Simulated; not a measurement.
Density of states of Al₂InN₃ (Cmc2_1, a = 9.834 Å, b = 5.655 Å, c = 5.249 Å, α = 90.00°, β = 90.00°, γ = 90.00°), in states per eV and primitive cell, averaged over bins of 0.5 eV. Computed with an electronic-structure code, DFT PBE, scalar-relativistic, plane waves, PAW.

Plane waves to 420 eV, a k mesh through Γ of 6×6×6 on the computed 12-atom cell and Gaussian smearing (0.02 eV); no spin polarisation.

The cell is relaxed at this level. The states (both spins) are summed by tetrahedra on a 9×9×9 mesh at the self-consistent density. Energies are bin centres; the table starts no lower than −8 eV and ends at 6 eV, or lower where the solved bands end.

The gap is 2.16 eV at this level, with the zero inside it.

```tsv
E − E_F (eV)	total	N 2p	Al 3p	In 5p	In 5s
-6.40	2.38	1.34	0.32	0.12	0.31
-5.90	7.48	4.39	0.79	0.31	0.86
-5.40	6.17	3.78	0.56	0.28	0.48
-4.90	4.10	2.59	0.39	0.21	0.19
-4.40	4.25	2.80	0.53	0.26	0.18
-3.90	5.04	3.49	0.61	0.30	0.17
-3.40	5.96	4.39	0.76	0.32	0.13
-2.90	7.66	5.99	0.88	0.34	0.11
-2.40	9.28	7.58	0.81	0.45	0.09
-1.90	11.17	9.55	0.56	0.61	0.05
-1.40	8.43	7.57	0.20	0.37	0.02
-0.90	0.07	0.06	0.00	0.00	0.00
-0.40	0.00	0.00	0.00	0.00	0.00
0.10	0.00	0.00	0.00	0.00	0.00
0.60	0.00	0.00	0.00	0.00	0.00
1.10	0.01	0.00	0.00	0.00	0.00
1.60	0.15	0.04	0.01	0.01	0.03
2.10	0.38	0.12	0.03	0.03	0.08
2.60	0.92	0.30	0.09	0.09	0.20
3.10	2.27	0.63	0.30	0.29	0.52
3.60	4.06	1.03	0.55	0.44	1.21
4.10	1.63	0.23	0.39	0.44	0.10
4.60	5.45	0.84	1.35	1.51	0.30
5.10	5.22	0.96	1.40	1.31	0.24
5.60	3.09	0.59	0.81	0.82	0.09
```

The columns after the total are the main Löwdin projections on the occupied valence shells of the potentials; 3 others are left out. The rest of the total lies in those, in shells that are empty in the free atom, which aren't projected, and between the atoms.

Whether Al2InN3 exists in this form wasn't checked.

Cost: 1 run of about 3.1 core-minutes, on Intel Xeon Platinum 8488C (Sapphire Rapids) (shared hosts).